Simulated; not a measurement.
Input and command of a plane-wave DFT calculation:

```yaml
crystal:
  lattice:
    - [3.6059955051, 0.0, 0.0]
    - [1.1142282637, 5.0702587829, 0.0]
    - [0.5422342638, 1.0696635932, 6.0428069722]
  atoms:
    - { symbol: Li, position: [0.929865, 0.134397, 0.298834] }
    - { symbol: H, position: [0.632867, 0.352915, 0.730856] }
    - { symbol: H, position: [0.309519, 0.496367, 0.349117] }
    - { symbol: H, position: [0.364687, 0.453553, 0.102952] }
    - { symbol: C, position: [0.992335, 0.99668, 0.803537] }
    - { symbol: C, position: [0.210602, 0.759909, 0.691548] }
    - { symbol: O, position: [0.007508, 0.997656, 0.002023] }
    - { symbol: O, position: [0.797919, 0.186157, 0.658922] }
    - { symbol: O, position: [0.175288, 0.775558, 0.488634] }
    - { symbol: O, position: [0.412413, 0.567515, 0.818699] }
    - { symbol: O, position: [0.366206, 0.353153, 0.257008] }
basis:
  ecutwfc: 420
kpoints:
  mp_grid: { grid: [6, 4, 4] }
hamiltonian:
  xc: pbe
  dispersion: d3bj
scf:
  occupations: { method: gaussian, width: 0.02 }
output:
  forces: true
  stress: true
  eigenvalues: true
relax:
  adjacent_minimum: "off"
  f_tol: 0.02
  max_steps: 70
  cell: { stress_tol: 0.1 }
```

```bash
dft run input.yaml --threads 2 --pin off --max-ram 5120MiB --backend cpu --events-out ev --progress --plain --runs-dir out
```

Processor: Arm Neoverse V2, 2 threads, on a host shared with other jobs.

Q: How long does it run, and how much memory does it take?

A: About 2 min on 2 threads of Arm Neoverse V2, on a shared host, peak memory 0.45 GiB. It solves 33 bands at 52 k points (the mesh reduced by the symmetry that the task leaves, which can be less than the crystal's) with about 2005 plane waves (on the last cell), in 92 SCF iterations over 15 ionic steps.
